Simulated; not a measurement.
## YRh: what relativity and spin–orbit coupling change

```
Y Rh
1.0
     3.40700    0.00000    0.00000
     0.00000    3.40700    0.00000
     0.00000    0.00000    3.40700
Y Rh
1 1
Direct
  0.50000 0.50000 0.50000
  0.00000 0.00000 0.00000
```

Atom numbers follow the list: Y1, Rh2.

The cell is COD entry 2310893, as deposited and not checked against the literature; nothing was relaxed.

One fixed cell is solved with PBE by all-electron LAPW under different relativistic treatments. Pressure is positive in compression.

Sampling and basis: a Γ-centred 11×11×11 k mesh, Fermi–Dirac smearing of 0.05 eV, basis error target 1 meV/atom, no spin polarisation.

```json
{"setting": "scalar-relativistic", "P (GPa)": "2.66"}
{"setting": "non-relativistic", "P (GPa)": "5.21"}
{"setting": "with spin–orbit coupling", "P (GPa)": "2.69"}
{"setting": "scalar-relativistic, point nuclei", "P (GPa)": "2.66"}
```

Cost: 4 timed runs behind this (inputs of 2 atoms) needed 20 s to 4 min of wall time each, on one thread of Arm Neoverse V1 or Arm Neoverse V2. The hosts were shared with other jobs. The program was a development build.
